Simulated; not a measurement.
NaMnSe₂ (P3m1); U = 8 eV on Mn d.

```
CELL_PARAMETERS angstrom
4.02576 0.00000 0.00000
-2.01288 3.48641 0.00000
0.00000 0.00000 7.23414
ATOMIC_POSITIONS crystal
Na 0.00000 0.00000 0.77288
Mn 0.33333 0.66667 0.33438
Se 0.33333 0.66667 0.01712
Se 0.66667 0.33333 0.47652
```

The source of the geometry is a structure from the Materials Project; atoms and cell stay fixed.

Functional, mesh and filling: PBE, 8×8×4 k mesh, Fermi–Dirac smearing of 0.05 eV. PAW means the program on its default frozen-core files. Site moments are integrated in spheres about the atoms. Start moments (μB): Mn2 4. DFT+U (Dudarev's form): U = 8.0 eV on Mn d.

The self-consistent cycle went as follows.

```csv
iteration,Harris–Foulkes energy less the last (meV),density residual (eV),M (μB),∫|m| (μB)
1,-865.478,4.8e+00,4.5595,4.9842
2,-151.901,2.1e+00,4.2862,5.3368
3,17.431,9.1e-01,4.0621,5.6023
4,72.647,2.4e-01,4.0058,5.7279
5,50.410,8.0e-02,4.0022,5.7666
6,38.887,1.1e-02,4.0010,5.7686
7,19.210,3.9e-03,4.0010,5.7689
8,10.337,3.4e-03,4.0011,5.7714
9,0.233,1.7e-03,4.0012,5.7749
10,0.089,1.1e-03,4.0012,5.7757
11,-0.023,1.3e-04,4.0012,5.7756
12,-0.003,1.5e-05,4.0012,5.7753
13,0.000,2.3e-06,4.0012,5.7749
14,0.000,3.4e-07,4.0012,5.7749
15,0.000,1.3e-07,4.0012,5.7749
16,0.000,1.9e-08,4.0012,5.7749
```

Site moments (μB): Na1 0.00, Mn2 4.26, Se3 -0.37, Se4 -0.11. Cell moment 4.00 μB.

The magnetic state is the one that this cell and start allow. It needn't be the compound's measured order, which may need a larger cell or be absent.

Cost: a run of the calculation behind this (4 atoms in its input) took 23 s (wall time) on 2 threads of Arm Neoverse V2, with a peak memory of 0.55 GiB. Launch command: `dft run input.yaml --threads 2 --pin off --max-ram 6144MiB --backend cpu --events-out ev --progress --plain --runs-dir out`. The host was shared, and the program was a development build.
